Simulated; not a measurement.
A plane-wave DFT run (scalar-relativistic PAW potentials unless the input names others): input and command.

```yaml
crystal:
  lattice:
    - [3.69, 0.0, 0.0]
    - [0.0, 3.69, 0.0]
    - [0.0, 0.0, 9.56]
  atoms:
    - { symbol: Zr, position: [0.0, 0.5, 0.23] }
    - { symbol: Zr, position: [0.5, 0.0, 0.77] }
    - { symbol: Si, position: [0.0, 0.0, 0.0] }
    - { symbol: Si, position: [0.5, 0.5, 0.0] }
    - { symbol: Te, position: [0.0, 0.5, 0.64] }
    - { symbol: Te, position: [0.5, 0.0, 0.36] }
basis:
  ecutwfc: 420
  ecutrho_ratio: 12
kpoints:
  mp_grid: { grid: [10, 10, 4] }
hamiltonian:
  xc: pbe
  dispersion: d3bj
scf:
  occupations: { method: gaussian, width: 0.1 }
output:
  forces: true
  eigenvalues: true
  stress: true
```

```bash
dft run input.yaml --threads 1 --pin off --max-ram 2560MiB --backend cpu --events-out ev --progress --plain --runs-dir out
```

Abridged log:
```
Basis set: ecut = 420 eV, 2511 PW (Γ), exchange–correlation on 90×90×240 points (8 copies of the dense FFT grid, shifted against one another)
Bands: 39, of which v1, the nominal top of the filled ones, is band 32 counted from 1 (31 counted from 0)
Symmetry: 16 space group operations
k-points: 63 of 400
SCF iter   1: F=—  HF=-23606.977664 eV  |F-HF|=—  |Δ(HF+E_count)|=         —  Δρ=3.17e-3  dr2=1.21e-2  ethr=1.77e-3  ⟨swp⟩=7.0  Hψ=10799  notcnv=0
SCF iter   2: F=—  HF=-23606.979597 eV  |F-HF|=—  |Δ(HF+E_count)|=   1.93e-3  Δρ=1.82e-3  dr2=2.26e-3  ethr=1.89e-5  ⟨swp⟩=2.2  Hψ=4355  notcnv=0
SCF iter   3: F=—  HF=-23606.981665 eV  |F-HF|=—  |Δ(HF+E_count)|=   2.07e-3  Δρ=3.79e-4  dr2=1.73e-4  ethr=3.53e-6  ⟨swp⟩=2.1  Hψ=3379  notcnv=0
automatic band count: iteration 3 solves 38 bands in place of 39: the levels show a gap, and the empty bands left out lie too high to hold charge; the band table lists the bands solved (type scf.n_extra_bands for more)
SCF iter   4: F=—  HF=-23606.981743 eV  |F-HF|=—  |Δ(HF+E_count)|=   7.78e-5  Δρ=8.16e-5  dr2=7.42e-6  ethr=2.70e-7  ⟨swp⟩=2.4  Hψ=3873  notcnv=0
SCF iter   5: F=—  HF=-23606.981748 eV  |F-HF|=—  |Δ(HF+E_count)|=   5.32e-6  Δρ=1.95e-5  dr2=5.10e-7  ethr=1.16e-8  ⟨swp⟩=2.0  Hψ=4192  notcnv=0
SCF iter   6: F=-23606.981748 eV  HF=-23606.981748 eV  |F-HF|=1.35e-9  |Δ(HF+E_count)|=   2.58e-7  Δρ=4.00e-6  dr2=2.46e-8  ethr=1.56e-10  ⟨swp⟩=8.0  Hψ=10480  notcnv=0
SCF 1 converged in 6 iterations: F = -23606.981748 eV  dr2 = 2.46e-8
SCF converged after 6 iterations
Free energy (F): -23606.981748 eV
Harris-Foulkes:  -23606.981748 eV  (|F-HF|=1.35e-9)
Internal energy: -23606.977503 eV  (E = F + TS)
E sigma→0 (E₀):  -23606.979626 eV
Entropy (-TS):   -0.004245 eV (-0.708 meV/atom)
Fermi energy:    12.331977 eV
  E_disp       = -2.995408  (pairwise vdW)
--- Forces (eV/Å), atoms counted from 1 ---
  atom   1  Zr     0.00000000     0.00000000    -1.08764345
  atom   2  Zr     0.00000000     0.00000000     1.08764345
  atom   3  Si     0.00000000     0.00000000     0.00000000
  atom   4  Si     0.00000000     0.00000000     0.00000000
  atom   5  Te     0.00000000     0.00000000    -0.35986642
  atom   6  Te     0.00000000     0.00000000     0.35986642
--- Stress (GPa, compression-positive) ---
       -1.544568       0.000000       0.000000
        0.000000      -1.544568       0.000000
        0.000000       0.000000      -5.522747
  P = ⅓ Tr σ = -2.8706 GPa (-28.706 kbar)
```

Apart from outputs and empty bands, the input differs from a reference run on usual settings in basis.ecutrho_ratio: not typed → 12. The reference, at the same geometry (not necessarily relaxed), gave pressure -2.87 GPa, largest force 1.088 eV/Å, no gap on the mesh. This run converged in 6 SCF iterations (reference: 6) with an energy at zero smearing within 0.01 meV/atom of the reference's, pressure -2.87 GPa, largest force 1.088 eV/Å, no gap on the mesh.

The run took 21 s on 1 thread of Intel(R) Xeon(R) Platinum 8259CL CPU @ 2.50GHz (Skylake/Cascade Lake), on a shared host, peak memory 0.88 GiB.